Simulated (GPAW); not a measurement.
A run of GPAW 26.7.0:

Contents of run.py:

```python
import numpy as np
from ase.dft.bandgap import bandgap
from ase.io import read, write
from gpaw import GPAW, PW
from gpaw.response.df import DielectricFunction

atoms = read('HfS2.cif')

calc = GPAW(mode=PW(500),
            xc='MGGA_X_SCAN+MGGA_C_SCAN',
            kpts={'size': (7, 7, 4), 'gamma': True},
            occupations={'name': 'fermi-dirac', 'width': 0.05},
            setups={'Hf': ':d,5.0'},
            nbands=24,
            convergence={'density': 1e-06},
            maxiter=80,
            txt='gpaw.txt')
atoms.calc = calc
energy = atoms.get_potential_energy()
calc.write('gs.gpw')
write('result.traj', atoms)
print(f'Energy: {energy:.6f} eV')
print('Fermi level:', round(calc.get_fermi_level(), 4), 'eV')
print(f'Gap: {bandgap(calc)[0]:.4f} eV, direct: {bandgap(calc, direct=True)[0]:.4f} eV')

dense = calc.fixed_density(kpts={'size': (13, 13, 7), 'gamma': True},
                           nbands=66, convergence={'bands': 60},
                           update_fermi_level=True, txt='dense.txt')
dense.write('dense.gpw', mode='all')

df = DielectricFunction('dense.gpw', frequencies={'type': 'nonlinear', 'domega0': 0.1, 'omega2': 10},
                        eta=0.2, ecut=80, nbands=60, txt='df.txt')
for i, q_c in enumerate([[0.0, 0.0, 0.2857142857], [0.0, 0.0, 0.4285714286]]):
    eels0, eels = df.get_eels_spectrum(xc='ALDA', q_c=q_c, filename=f'eels_{i}.csv')
    q = np.linalg.norm(2 * np.pi * np.array(q_c) @ atoms.cell.reciprocal())
    w = df.get_frequencies()
    print(f'|q| = {q:.4f} 1/A: loss peak at {w[eels[w < 45].argmax()]:.3f} eV (below 45 eV)')
```

The input HfS2.cif:

```cif
data_HfS2
_cell_length_a 3.63966418
_cell_length_b 3.63966418
_cell_length_c 6.05556247
_cell_angle_alpha 90.00000000
_cell_angle_beta 90.00000000
_cell_angle_gamma 120.00000000
_space_group_name_H-M_alt 'P-3m1'
_space_group_name_Hall '-P 3 2"'
_space_group_IT_number 164
loop_
_space_group_symop_operation_xyz
'x,y,z'
'-x,-y,-z'
'-y,x-y,z'
'y,-x+y,-z'
'-x+y,-x,z'
'x-y,x,-z'
'y,x,-z'
'-y,-x,z'
'x-y,-y,-z'
'-x+y,y,z'
'-x,-x+y,-z'
'x,x-y,z'
loop_
_atom_site_label
_atom_site_type_symbol
_atom_site_symmetry_multiplicity
_atom_site_Wyckoff_symbol
_atom_site_fract_x
_atom_site_fract_y
_atom_site_fract_z
_atom_site_occupancy
Hf1 Hf 1 a 0.0000000000 0.0000000000 0.0000000000 1
S1 S 2 d 0.3333333333 0.6666666667 0.2360479500 1
```

Potentials or basis: GPAW PAW data sets (gpaw-data 1.2.1), pw.

Launch:

```bash
$ OMP_NUM_THREADS=1 python run.py
```

Hardware: 1 thread of Arm Neoverse V2, with other jobs on the host.

Question: Estimate the wall time of this run.

Answer: Run time: 11 min on 1 thread of Arm Neoverse V2 (shared host), peak memory 1.8 GiB. Counts: scf iterations 28, plane waves 1798, bands 24, k points 28.
